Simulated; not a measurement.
## Two runs on Yb

The geometry is COD entry 9010997, unchecked; take it as a test cell. The listed cell was then made from it by scaling, straining or moving an atom.

First run: DFT, r2SCAN, all-electron LAPW, scalar-relativistic.

Command: `dft run input.yaml --threads 1 --pin off --max-ram 3072MiB --backend cpu --events-out ev --progress --plain --runs-dir out` The run took about 45 s on 1 thread of a shared machine.

```yaml
crystal:
  lattice:
    - [0.0, 2.7153900247, 2.7153900247]
    - [2.7153900247, 0.0, 2.7153900247]
    - [2.7153900247, 2.7153900247, 0.0]
  atoms:
    - { symbol: Yb, position: [0.0, 0.0, 0.0] }
kpoints:
  mp_grid: { grid: [10, 10, 10] }
scf:
  occupations: { method: fermi_dirac, width: 0.05 }
hamiltonian:
  xc: r2scan
  pseudopotentials: { kind: all_electron, lapw: { basis_error: 0.001 } }
output:
  forces: true
  stress: true
relax:
  f_tol: 0.005
  max_steps: 80
  cell: {}
```

Result: converged; relaxed volume 35.245 Å³/atom; 46 SCF iterations in all.

Semilocal functionals without a Hubbard term describe localised f shells poorly; where the shell is localised, the real material differs.

Spin–orbit coupling is left out, though it moves levels of the heavy atoms by tenths of an eV or more.

The input is then changed:

```diff
@@ -5,5 +5,5 @@
     - [2.7153900247, 2.7153900247, 0.0]
   atoms:
-    - { symbol: Yb, position: [0.0, 0.0, 0.0] }
+    - { symbol: Yb, position: [0.0, 0.0, 0.0], spin: 0.2 }
 kpoints:
   mp_grid: { grid: [10, 10, 10] }
@@ -20,3 +20,5 @@
   max_steps: 80
   cell: {}
+magnetization:
+  spin_polarized: true
```

(1) Predict the outcome of the changed run.

Answers

(1) It converged; relaxed volume 35.244 Å³/atom; moment 0.00 μB; 84 SCF iterations in all.
